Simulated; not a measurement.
# CuRhO2: how the settings move a relaxation

Aim: see which settings change the result for CuRhO2, by how much, and at what cost.

Computed with an electronic-structure code (reference: DFT, PBEsol, PAW with the program's default frozen-core files, scalar-relativistic; relaxation of cell and atoms, unless a step's input says otherwise).

2 further runs of the same task are left out: 1 that didn't finish, 1 set aside as unsound or not needed. Runs told in other sessions of the task aren't counted.

## (1) The starting structure

Symmetry: R-3m, No. 166, trigonal system. Conventional cell: a = 3.075 Å, b = 3.075 Å, c = 17.165 Å, α = 90.00°, β = 90.00°, γ = 120.00°. Around Cu (site symmetry -3m) lie 2 O at 1.91 Å. Rh (site symmetry -3m) has 6 O at 2.02 Å in its first shell of neighbours. O (site symmetry 3m) is surrounded by 1 Cu at 1.91 Å and 3 Rh at 2.02 Å.

Structure file:

```
Cu Rh O
1.0
     1.53750    0.88768    5.72167
    -1.53750    0.88768    5.72167
     0.00000   -1.77535    5.72167
Cu Rh O
1 1 2
Direct
  0.00000 0.00000 0.00000
  0.50000 0.50000 0.50000
  0.11100 0.11100 0.11100
  0.88900 0.88900 0.88900
```

## (2) The reference run

input.yaml reads:

```yaml
crystal:
  lattice:
    - [1.53750000001, 0.88767603889, 5.7216666667]
    - [-1.53750000001, 0.88767603889, 5.7216666667]
    - [0.0, -1.77535207777, 5.7216666667]
  atoms:
    - { symbol: Cu, position: [0.0, 0.0, 0.0] }
    - { symbol: Rh, position: [0.5, 0.5, 0.5] }
    - { symbol: O, position: [0.111, 0.111, 0.111] }
    - { symbol: O, position: [0.889, 0.889, 0.889] }
kpoints:
  mp_grid: { grid: [12, 12, 12] }
scf:
  occupations: { method: fermi_dirac, width: 0.08 }
hamiltonian:
  xc: pbesol
  pseudopotentials: { kind: paw }
relax:
  f_tol: 0.002
  max_steps: 80
  cell: {}
output:
  forces: true
  stress: true
  write_density: true
  write_potential: true
  elf: true
  volumetric_format: npy
```

Run with:

```sh
> dft run input.yaml --threads 2 --pin off --max-ram 5120MiB --backend cpu --events-out ev --progress --plain --runs-dir out
```

The main lines of its log:

```text
[...]
Basis set: ecut = 420 eV, 919 PW (Γ), FFT grids on a1−a2, a2, −a2+a3, exchange–correlation on 48×90×48 points (8 copies of the dense FFT grid, shifted against one another)
[...]
k-points: 189 of 1728
[...]
SCF iter   1: F=—  HF=-14046.621282 eV  |F-HF|=—  |Δ(HF+E_count)|=         —  Δρ=1.78e-2  dr2=1.05e-1  ethr=1.77e-3  ⟨swp⟩=5.8  Hψ=21999  notcnv=0
preconditioner: auto → none  [insulator: Δε(μ)=0.610 eV  Ē_g=9.963 eV  σ=0.080 eV  W_gap=0.93  n_scr=16 (ndim 8)  ℏωp=30.7 eV  f_vac=0.033  D(μ)=0.03/eV (n_scr^D=0)  ε∞_Penn≈10.5]
SCF iter   2: F=—  HF=-14046.605218 eV  |F-HF|=—  |Δ(HF+E_count)|=   1.61e-2  Δρ=1.10e-2  dr2=4.58e-2  ethr=2.19e-4  ⟨swp⟩=2.0  Hψ=10963  notcnv=0
[...]
relax step   1: F+E_penalty+E_count = -14046.59326180 eV  Δ(F+E_penalty+E_count) = +0.000e0 eV  max|allowed force component| = 1.310e0 eV/Å  Δτ_max = 0.0000 Å  P = -1.522 GPa  Ω = 46.854 Å³  (8 SCF iters, dr2 threshold 1.00e-7 eV, accepted)
[...]
Basis set: ecut = 420 eV, 907 PW (Γ), FFT grids on a1−a2, a2, −a2+a3, exchange–correlation on 48×90×48 points (8 copies of the dense FFT grid, shifted against one another)
[...]
relax step   2: F+E_penalty+E_count = -14046.65294032 eV  Δ(F+E_penalty+E_count) = -5.968e-2 eV  max|allowed force component| = 7.893e-1 eV/Å  Δτ_max = 0.0294 Å  P = -1.517 GPa  Ω = 46.522 Å³  energy of the carried Pulay correction = +1.338e-3 eV  (7 SCF iters
[...]
Basis set: ecut = 420 eV, 883 PW (Γ), FFT grids on a1−a2, a2, −a2+a3, exchange–correlation on 48×90×48 points (8 copies of the dense FFT grid, shifted against one another)
[...]
relax step   3: F+E_penalty+E_count = -14046.69261667 eV  Δ(F+E_penalty+E_count) = -3.968e-2 eV  max|allowed force component| = 1.306e-1 eV/Å  Δτ_max = 0.0353 Å  P = +1.378 GPa  Ω = 45.730 Å³  energy of the carried Pulay correction = +4.572e-3 eV  (8 SCF iters
[...]
relax step   4: F+E_penalty+E_count = -14046.69298042 eV  Δ(F+E_penalty+E_count) = -3.637e-4 eV  max|allowed force component| = 9.141e-4 eV/Å  Δτ_max = 0.0068 Å  P = -0.401 GPa  Ω = 46.157 Å³  energy of the carried Pulay correction = +2.821e-3 eV  (6 SCF iters
[...]
relax step   5: F+E_penalty+E_count = -14046.69343913 eV  Δ(F+E_penalty+E_count) = -4.587e-4 eV  max|allowed force component| = 1.829e-4 eV/Å  Δτ_max = 0.0002 Å  P = -0.004 GPa  Ω = 46.075 Å³  energy of the carried Pulay correction = +3.155e-3 eV  (5 SCF iters
Basis set: ecut = 420 eV, 883 PW (Γ), FFT grids on a1−a2, a2, −a2+a3, exchange–correlation on 48×80×48 points (8 copies of the dense FFT grid, shifted against one another)
[...]
relax step   6: F+E_penalty+E_count = -14046.69072166 eV  Δ(F+E_penalty+E_count) = +2.717e-3 eV  max|allowed force component| = 1.239e-3 eV/Å  Δτ_max = 0.0000 Å  P = -0.108 GPa  Ω = 46.075 Å³  stress off target by 2.15e-1 GPa  SCF on the basis re-selected at t
[...]
SCF iter   6: F=-14046.690739 eV  HF=-14046.690739 eV  |F-HF|=7.28e-12  |Δ(HF+E_count)|=  2.04e-10  Δρ=1.05e-7  dr2=6.74e-12  ethr=1.00e-12  ⟨swp⟩=4.1  Hψ=27734  notcnv=0
[...]
relax step   8: F+E_penalty+E_count = -14046.69073943 eV  Δ(F+E_penalty+E_count) = +6.602e-5 eV  max|allowed force component| = 7.060e-4 eV/Å  Δτ_max = 0.0000 Å  P = +0.000 GPa  Ω = 46.058 Å³  stress off target by 7.43e-3 GPa  SCF on the basis re-selected at t
[...]
SCF converged after 6 iterations
Free energy (F): -14046.690739 eV
[...]
E sigma→0 (E₀):  -14046.690349 eV
[...]
Fermi energy:    13.123274 eV
[...]
  P = ⅓ Tr σ = 0.0002 GPa (0.002 kbar)
[...]
--- Relaxed structure (6 steps of the walk, 6 accepted, 2 SCFs on fresh bases) ---
[...]
```

Wall time 37 s (2 threads of Intel Xeon Platinum 8488C (Sapphire Rapids), shared host); peak memory 0.58 GiB.

## (3) Variant: symmetry.detect false, mp_grid.grid [8, 8, 8], occupations.method fixed, lower_state_search standard, preconditioner local_kerker

Changes to input.yaml since step 2:

```diff
@@ -10,6 +10,9 @@
     - { symbol: O, position: [0.889, 0.889, 0.889] }
+  symmetry: { detect: false }
 kpoints:
-  mp_grid: { grid: [12, 12, 12] }
+  mp_grid: { grid: [8, 8, 8] }
 scf:
-  occupations: { method: fermi_dirac, width: 0.08 }
+  occupations: { method: fixed }
+  lower_state_search: standard
+  mixing: { preconditioner: local_kerker }
 hamiltonian:
```

Run with:

```sh
> dft run input.yaml --threads 2 --pin off --max-ram 5120MiB --backend cpu --events-out ev --progress --plain --runs-dir out
```

Standard output, shortened:

```text
[...]
the start keeps a symmetry that the run doesn't impose, so 4 atoms are moved at random by 1.00e-2 Å, to let the relaxation leave a saddle point. relax.escape_saddle: false keeps them in place
[...]
Pseudopotentials: kind: paw
Pseudopotential: Cu, paw, valence charge 19, recommended cutoff 420 eV (normal), Cu.paw
Pseudopotential: Rh, paw, valence charge 17, recommended cutoff 420 eV (normal), Rh.paw
Pseudopotential: O, paw, valence charge 6, recommended cutoff 420 eV (normal), O.paw
Functional definition: PBEsol
[...]
Crystal: 4 atoms, lattice volume = 46.854 Å³
Basis set: ecut = 420 eV, 919 PW (Γ), FFT grids on a1−a2, a2, −a2+a3, exchange–correlation on 48×90×48 points (8 copies of the dense FFT grid, shifted against one another)
Bands: 29, of which v1, the nominal top of the filled ones, is band 24 counted from 1 (23 counted from 0)
Symmetry: 1 space group operations
k-points: 260 of 512 (time reversal used)
[...]
SCF iter   1: F=—  HF=-14046.624474 eV  |F-HF|=—  |Δ(HF+E_count)|=         —  Δρ=1.77e-2  dr2=1.05e-1  ethr=1.77e-3  ⟨swp⟩=4.4  Hψ=26179  notcnv=0  defer=681
[...]
relax step   1: F+E_penalty+E_count = -14046.59665180 eV  Δ(F+E_penalty+E_count) = +0.000e0 eV  max|allowed force component| = 1.338e0 eV/Å  Δτ_max = 0.0000 Å  P = -1.616 GPa  Ω = 46.854 Å³  (8 SCF iters, dr2 threshold 1.00e-7 eV, accepted)
[...]
WARN: the relaxation ended near the 12 symmetry operations of its rattled start. A stable structure does so, and so can a saddle point along a move or strain that wasn't checked. `relax.random_displacement` or `relax.escape_saddle: true` tries the moves, and a distorted `crystal.lattice` a strain
[...]
--- Search for a lower minimum behind the relaxation: the rows below count on from the relaxation's ---
[...]
SCF iter   8: F=-14046.690452 eV  HF=-14046.690452 eV  |F-HF|=4.92e-9  |Δ(HF+E_count)|=   2.12e-7  Δρ=5.76e-6  dr2=8.13e-9  ethr=2.08e-10  ⟨swp⟩=1.9  Hψ=18748  notcnv=0
[...]
SCF converged after 6 iterations
Free energy (F): -14046.690452 eV
[...]
E sigma→0 (E₀):  -14046.690452 eV
Fermi energy:    12.723751 eV
[...]
--- Forces (eV/Å), atoms counted from 1 ---
  atom   1  Cu    -0.00000533    -0.00000613    -0.00003361
  atom   2  Rh     0.00000390     0.00000324     0.00003242
  atom   3  O      0.00001765    -0.00000016    -0.00004665
  atom   4  O     -0.00001621     0.00000305     0.00004785
[...]
--- Stress (GPa, compression-positive) ---
       -0.001234       0.000133      -0.000133
        0.000133      -0.001161       0.000028
       -0.000133       0.000028      -0.003865
  P = ⅓ Tr σ = -0.0021 GPa (-0.021 kbar)
--- Band table (eV; the first three rows and the last of 260) ---
[...]
--- Relaxed structure (7 steps of the walk, 7 accepted, 2 SCFs on fresh bases) ---
  F+E_penalty+E_count = -14046.69045221 eV   max|allowed force component| = 4.784e-5 eV/Å   (the final SCF, on the basis selected at the relaxed cell)
  cell:  # Å, volume = 46.0586 Å³
    - [1.5356344838363476, 0.886595318503396, 5.638268315758799]
    - [-1.5356308800273795, 0.8865966013031711, 5.638267148342502]
    - [2.9128416771531044e-6, -1.7731967840641674, 5.638268486707298]
  atoms:
    - { symbol: Cu, position: [0.0008220056942859824, 0.0008736641467938947, -0.0011167256543088212] }
    - { symbol: Rh, position: [0.5008209146309107, 0.5008737404602522, 0.498883896094416] }
    - { symbol: O, position: [0.10847510320447716, 0.10852779959067235, 0.1065382838539686] }
    - { symbol: O, position: [0.8931670670882843, 0.8932197494041367, 0.8912294942330946] }
```

Wall time 1.7 min (2 threads of Intel Xeon Platinum 8488C (Sapphire Rapids), shared host); peak memory 0.69 GiB.

Changing the use of symmetry, k-point mesh, smearing, search for lower states and mixing moves the energy by 0.0 meV/atom (σ→0 values), and the gap on the mesh goes from 0.69 to 0.81 eV. A gap read on a mesh depends on which points the mesh holds, and a coarse mesh shifts the density too. Cost: 66 SCF cycles against 53, 1.7 min against 37 s.

## (4) Comparison

```tsv
run	ending	energy change	pressure (GPa)	gap (eV)	force (eV/Å)	cycles	time
reference	converged	0	0.0	0.69	0.00	53	37 s
1: symmetry.detect false, mp_grid.grid [8, 8, 8], occupations.method fixed, lower_state_search standard, preconditioner local_kerker	converged	0.0 meV/atom (σ→0)	0.0	0.81	0.00	66	1.7 min
```

What this shows: Changing the use of symmetry, k-point mesh, smearing, search for lower states and mixing moves the energy by 0.0 meV/atom (σ→0 values), and the gap on the mesh goes from 0.69 to 0.81 eV. A gap read on a mesh depends on which points the mesh holds, and a coarse mesh shifts the density too. Cost: 66 SCF cycles against 53, 1.7 min against 37 s.

The gaps are Kohn-Sham values of a semilocal functional, not quasiparticle or optical gaps. Such gaps usually fall short of the measured ones.
